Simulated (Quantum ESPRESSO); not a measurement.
NbIr under changes of volume

One of the cells (15.684 Å³/atom); the others are scaled copies at fixed shape and fractional positions:

```xyz
2
Lattice="2.8503 0.0000 0.0000 0.0000 2.8503 0.0000 0.0000 0.0000 3.8610" Properties=species:S:1:pos:R:3 pbc="T T T"
Ir    0.0000    0.0000    0.0000
Nb    1.4252    1.4252    1.9305
```

```yaml
Program: Quantum ESPRESSO 7.5
Functional: PBE
Potentials_or_basis: SSSP 1.3 efficiency PBE
Cutoff: 748 eV
Density_cutoff: 5987 eV
k_mesh: 9 × 9 × 7
Occupations: fermi-dirac, width 0.05 eV
Spin: no spin polarisation
```

```csv
volume (Å³/atom),energy over the lowest point (meV/atom),pressure (GPa)
14.743,101.11,26.1
15.057,?,?
15.371,25.56,11.9
15.684,7.21,5.9
15.998,0.00,0.5
16.312,2.91,-4.4
16.625,14.81,-8.7
```

What does the run at 15.057 Å³/atom give?

Energy over the lowest point 56.39 meV/atom; pressure 18.6 GPa.

Worked out: A Birch-Murnaghan fit of order 3 (a polynomial in V^(-2/3)) to the other rows has its minimum at 16.06 Å³/atom with B0 = V·E''(V) = 258 GPa and B' = 4.4 at fixed shape and positions, which overstates the stiffness. It gives 56.40 meV/atom at 15.057 Å³/atom, against the run's 56.39, and -dE/dV = 19.2 GPa, against 18.6.

Energies are extrapolated to zero smearing.

Run times: 7 timed runs behind this (PBE single point; inputs of 2 atoms) took 18 to 21 s of wall time each (median 20 s), on one thread of Intel Xeon 6975P-C (Granite Rapids). Launch command: `OMP_NUM_THREADS=1 pw.x -in pw.in > pw.out`. The hosts were shared with other jobs.
